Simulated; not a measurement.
MnSe: energy against the spiral's wave vector — the program, plane waves and PAW

Space group F-43m (No. 216), 2 atoms in the cell of the first input below: a = 4.115 Å, b = 4.115 Å, c = 4.115 Å, α = 60.00°, β = 60.00°, γ = 60.00°.

The structure is a measured one, not always of the ambient phase, taken without relaxation (pressure -3.1 GPa with this functional, without spin–orbit coupling). Functional: LDA.

Each state is solved self-consistently from atoms in the crystal's own cell, by the generalised Bloch theorem and without spin–orbit coupling. One of the inputs (q = (-0.500, -0.500, 0.000)); the others differ in the wave vector alone:

```yaml
crystal:
  lattice:
    - [0.0, 2.9099991734, 2.9099991734]
    - [2.9099991734, 0.0, 2.9099991734]
    - [2.9099991734, 2.9099991734, 0.0]
  atoms:
    - { symbol: Mn, position: [0.0, 0.0, 0.0], spin: 4.53, spin_axis: [1.0, 0.0, 0.0] }
    - { symbol: Se, position: [0.75, 0.75, 0.75] }
basis:
  ecutwfc: 420
  ecutrho_ratio: 4
kpoints:
  mp_grid: { grid: [10, 10, 10] }
hamiltonian:
  xc: lda
scf:
  occupations: { method: gaussian, width: 0.05 }
output:
  forces: true
  stress: false
  eigenvalues: true
  populations: true
magnetization:
  noncollinear: true
  spin_orbit: false
  spin_spiral: { q: [-0.5, -0.5, 0.0] }
```

```bash
dft run input.yaml --threads 4 --pin off --max-ram 9216MiB --backend cpu --events-out ev --progress --plain --runs-dir out
```

Time: 34 s on 4 threads of AMD EPYC 7R43 64-Core Processor (Zen 3), on a shared host, peak memory 0.92 GiB.

**Question.** Rank these by energy, lowest first (extrapolated to zero smearing, counted from the spiral at q = 0, meV per cell).
A. q = (-0.125, -0.125, 0.000)
B. q = (-0.250, -0.250, 0.000)
C. q = (0.000, 0.000, 0.000)
D. q = (-0.500, -0.500, 0.000)
E. q = (-0.188, -0.188, 0.125)
F. q = (-0.375, -0.375, 0.250)
G. q = (-0.188, 0.000, 0.188)
H. q = (-0.375, -0.375, 0.000)

**Answer.** D (-274.13), F (-273.95), H (-239.04), E (-156.84), G (-153.40), B (-146.12), A (-40.81), C (0.00).

```
                      order  meV per cell  largest spin moment, Gaussian weights (μB)
  q = (0.000, 0.000, 0.000)          0.00                                        3.97
q = (-0.500, -0.500, 0.000)       -274.13                                        3.79
q = (-0.375, -0.375, 0.250)       -273.95                                        3.79
q = (-0.250, -0.250, 0.000)       -146.12                                        3.89
q = (-0.188, -0.188, 0.125)       -156.84                                        3.89
 q = (-0.188, 0.000, 0.188)       -153.40                                        3.89
q = (-0.125, -0.125, 0.000)        -40.81                                        3.96
q = (-0.375, -0.375, 0.000)       -239.04                                        3.82
```

The spin moment changes by 5 % over these states. Differences under a few meV may lie within the mesh error, so those places of the ranking aren't settled.

Caveats: each run may end in a state that is not the lowest; only the orders listed are compared, and the order found in nature may be another, or none; the ferromagnetic state is metallic at this level, and the k-mesh was not tested; without a Hubbard U the functional can make an insulator metallic, should this be one.

Every spiral lies below the ferromagnetic state, and the lowering follows how far neighbouring Mn spins turn away from parallel. Nearest-neighbour antiferromagnetic Heisenberg exchange on the fcc Mn sublattice reproduces the whole sequence, including the places of E, G and B. The modest change in moment fits this local-moment picture. The natural mechanism is superexchange through Se p states: in the half-filled Mn d shell, virtual hopping between neighbours is Pauli-blocked for parallel spins and allowed for antiparallel ones. LDA probably exaggerates its strength, because it places the occupied and empty d states too close together.

D, the collinear type-I order at X, and F are effectively tied, as expected of a frustrated fcc lattice, where nearest-neighbour coupling leaves the energy nearly flat along parts of the zone boundary. The type-III order known for zinc-blende MnSe, at W, is not among the spirals; nearest-neighbour exchange alone would make it degenerate with D, so the choice between them rests on weaker, more distant couplings.
